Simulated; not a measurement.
Crystal: Ag.

```
Ag
1.0
     2.93000    0.00000    0.00000
    -1.46500    2.53745    0.00000
     0.00000    0.00000    4.79000
Ag
2
Direct
  0.66667 0.33333 0.75000
  0.33333 0.66667 0.25000
```

This isn't the form of Ag at room conditions, which is fcc.

Program: an electronic-structure code. Alike in all runs: no spin polarisation; cell as given; k mesh 10 × 10 × 6; cutoff (eV) 233; basis error allowed 0.001 eV/atom.

Q: Order these runs on this cell by their pressure, lowest first.
A. level r2SCAN; potentials or basis all-electron LAPW, scalar-relativistic; smearing fermi-dirac 0.05 eV
B. level LDA; potentials or basis all-electron LAPW, scalar-relativistic; smearing gaussian 0.05 eV
C. level PBEsol; potentials or basis all-electron LAPW, non-relativistic; smearing fermi-dirac 0.05 eV
D. level PBEsol; potentials or basis all-electron LAPW, scalar-relativistic; smearing fermi-dirac 0.05 eV

A: B (-10.4 GPa), D (-6.1 GPa), A (-2.4 GPa), C (0.6 GPa).

Caveats: relativity is left out, which matters for the heavier elements (some runs).

Not every run made on this cell is shown here.

Wall times with 2 atoms in the input: LDA single point, 9.8 s; PBEsol single point, 13 s; r2SCAN band structure, 18 s; PBEsol band structure, 27 s. They ran on one thread of various Arm Neoverse and Intel Xeon processors. This isn't a like-for-like benchmark. The hosts were shared with other jobs. The program was a development build.
